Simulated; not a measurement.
Write a Python script for the program through its Python package that makes a surface slab of YbO, space group Fm-3m. Level of theory: PBEsol, PAW, the default cutoff (420 eV here), 5×5×1 k-points, cold smearing of 0.1 eV.

```xyz
2
Lattice="0.0000 2.4300 2.4300 2.4300 0.0000 2.4300 2.4300 2.4300 0.0000" Properties=species:S:1:pos:R:3 pbc="T T T"
Yb    0.0000    0.0000    0.0000
O     2.4300    2.4300    2.4300
```

`slab_ybo.py`
```python
from dataclasses import dataclass

import dft as az
from ase import Atoms
from ase.build import surface
import numpy as np


@dataclass
class Options:
    functional: str = "PBEsol"
    smearing: str = "cold"


opts = Options()


def main() -> None:
    atoms = Atoms(
        ["Yb", "O"],
        scaled_positions=[
            [0.0, 0.0, 0.0],
            [0.5, 0.5, 0.5],
        ],
        cell=[
            [0.0, 2.43, 2.43],
            [2.43, 0.0, 2.43],
            [2.43, 2.43, 0.0],
        ],
        pbc=True,
    )
    slab = surface(atoms, (1, 0, 1), 3, vacuum=7.0)
    slab.pbc = True

    print(slab.get_chemical_formula(), "area {:.3f} A^2, cell height {:.2f} A".format(np.linalg.norm(np.cross(slab.cell[0], slab.cell[1])), slab.cell[2, 2]))


    def prepared(structure):
        return (
            az.Crystal.from_ase(structure).calculation()
            .functional(opts.functional)
            .occupations(opts.smearing)
        )


    model = (
        prepared(slab)
        .kpoints(5, 5, 1)
        .electric_field(axis=3, dipole_correction=True)
        .potential()
        .forces()
    )
    out = model.run(threads=1)
    r = out.report

    print(f"slab free energy {r['free_energy_ev']:.4f} eV, Fermi level {r['fermi_energy_ev']:.3f} eV")
    face = r["work_function"]
    print("work function (eV), upper and lower face:", *(round(face[k], 3) for k in ("phi_plus_ev", "phi_minus_ev") if face.get(k) is not None))
    print(f"dipole {face['dipole_moment_e_ang']:+.4f} e A")

    print("z (A) and force along z (eV/A)")
    for site, force in sorted(zip(out.lattice.sites, r["forces_ev_ang"]), key=lambda pair: pair[0].position_ang[2]):
        print(f"{site.symbol:3s} {site.position_ang[2]:8.3f} {force[2]:9.4f}")


if __name__ == "__main__":
    main()
```

`python slab_ybo.py` gives:
```text
O3Yb3 area 11.810 A^2, cell height 18.86 A
DeckWarning: basis.ecutwfc = 420 eV, auto-derived from the records' recommended cutoffs: set by Yb (normal level)
RunWarning: the Fermi level jumped to and fro: from 5.366517 eV (stationary_minimum) to 5.101373 eV (rising_crossing) at iteration 22, and from 5.071540 eV (rising_crossing) to 5.403904 eV [...]
RunWarning: efield: at this solve's end the planar-averaged density reaches 7.09e-5 e/Å³ inside the ramp window [0.8970, 0.1030] (bound 1e-5 e/Å³); the window's nearer edge stands 5.06 Å from this [...]
RunWarning: The output density's exchange-correlation potential varies sharply where the density is thin. Do not read a vacuum level from v_tot or v_xc, or from such a field of the output density. On [...]
slab free energy -42720.6299 eV, Fermi level 5.010 eV
work function (eV), upper and lower face: 2.313 2.315
dipole +0.0001 e A
z (A) and force along z (eV/A)
Yb     7.000    0.4071
O      7.000    0.5345
Yb     9.430   -0.0000
O      9.430    0.0000
Yb    11.860   -0.4071
O     11.860   -0.5345
```
(Warnings from the package without file and line, shortened.)

Absolute energies stand on the zero of these potentials, so only differences at equal settings mean something. A total without «per atom» is that of the cell as typed. Semilocal functionals put the nearly full 4f shell of Yb too close to the Fermi level. Cold and Methfessel-Paxton smearing aren't meant for a gap as narrow as their width. The density doesn't vanish in the vacuum (a short gap or a low cutoff), which blurs the vacuum level. The zero of the levels is a convention of the potentials, so an absolute Fermi energy is no work function. The structure is a deposited one; some such entries were measured under pressure or heat, so a shift against it needn't be the functional's error alone. The slab is thin and cut from the structure as given; a cut can leave two unlike or polar faces, and the surface energy is then their mean. Miller indices refer to the vectors of the cell as typed, and the lattice isn't relaxed for this functional, so relaxation and surface energy can hold strain. Timing: 30 s on 1 thread of Arm Neoverse V2, with other jobs on the host, peak memory 0.51 GiB.

(Lines on the test bed's own set-up are left out of the output.)
